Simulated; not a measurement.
Input of a run:

The input input.yaml:

```yaml
crystal:
  lattice:
    - [-2.139, 2.139, 4.915]
    - [2.139, -2.139, 4.915]
    - [2.139, 2.139, -4.915]
  atoms:
    - { symbol: Ir, position: [0.6553, 0.6553, 0.0] }
    - { symbol: La, position: [0.0, 0.0, 0.0] }
    - { symbol: Si, position: [0.4112, 0.4112, 0.0] }
    - { symbol: Si, position: [0.2615, 0.7615, 0.5] }
    - { symbol: Si, position: [0.7615, 0.2615, 0.5] }
hamiltonian:
  xc: pbesol
  pseudopotentials: { kind: paw }
kpoints:
  mp_grid: { grid: [9, 9, 9] }
scf:
  occupations: { method: fermi_dirac, width: 0.05 }
output:
  forces: true
  stress: true
  eigenvalues: true
relax:
  f_tol: 0.01
  max_steps: 40
  cell: { stress_tol: 0.05 }
```

Potentials or basis: built-in PAW.

Launch:

```console
$ dft run input.yaml --threads 2 --pin off --max-ram 5632MiB --backend cpu --events-out ev --progress --plain --runs-dir out
```

(1) What does it give for the relaxed cell?

(2) What does it give for the band gap on the k mesh?

Answers

(1) a = 5.755 Å, b = 5.755 Å, c = 5.755 Å, α = 136.61°, β = 136.61°, γ = 63.04°.

(2) none (metal or under the smearing width).

Run time: the PBEsol cell relaxation behind this (5 atoms in its input) took 51 s on 2 threads of Intel Xeon Platinum 8375C (Ice Lake), with a peak memory of 0.56 GiB. The host was shared, and the program was a development build.
